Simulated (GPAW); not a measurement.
The system is Sb.

```
Sb
1.0
     0.00000    2.37124    2.37124
     2.37124    0.00000    2.37124
     2.37124    2.37124    0.00000
Sb
1
Direct
  0.00000 0.00000 0.00000
```

This isn't the form of Sb at room conditions, which is rhombohedral.

- Program: GPAW 26.7.0
- Task: relaxation of cell and atoms
- Functional: PBEsol
- Dispersion: D4
- Potentials or basis: PAW data sets generated in the run's folder for this functional
- Cutoff: 600 eV
- Basis: pw
- k mesh: 10 × 10 × 10
- Occupations: fermi-dirac, width 0.05 eV
- Spin: no spin polarisation

At the start: pressure -3.5 GPa; volume 26.67 Å³/atom.

**Question.** How do energy, volume and symmetry change on relaxing?

**Answer.** Over 4 steps the energy falls by 16.8 meV/atom and the volume is 25.19 Å³/atom (-5.5 %); space group Fm-3m (No. 225, to 0.05 Å).

The path:
| step | energy change (eV) | largest force (eV/Å) | pressure (GPa) | volume (Å³) |
| --- | --- | --- | --- | --- |
| 1 | 0.0000 | 0.0000 | -3.47 | 26.67 |
| 2 | -0.0111 | 0.0000 | -2.08 | 26.01 |
| 3 | -0.0167 | 0.0000 | 0.17 | 25.12 |
| 4 | -0.0168 | 0.0000 | -0.01 | 25.19 |

Final structure:
```xyz
1
Lattice="0.0000 2.3266 2.3266 2.3266 0.0000 2.3266 2.3266 2.3266 0.0000" Properties=species:S:1:pos:R:3 pbc="T T T"
Sb    0.0000    0.0000    0.0000
```

Caveat: the real-space grid changes only in steps as the cell moves; pairwise dispersion overbinds metals, which lowers pressure and volume.

The PBEsol+D4 cell relaxation behind this took 61 s of wall time on one thread of Arm Neoverse N1. The host was shared, so the time is rough.
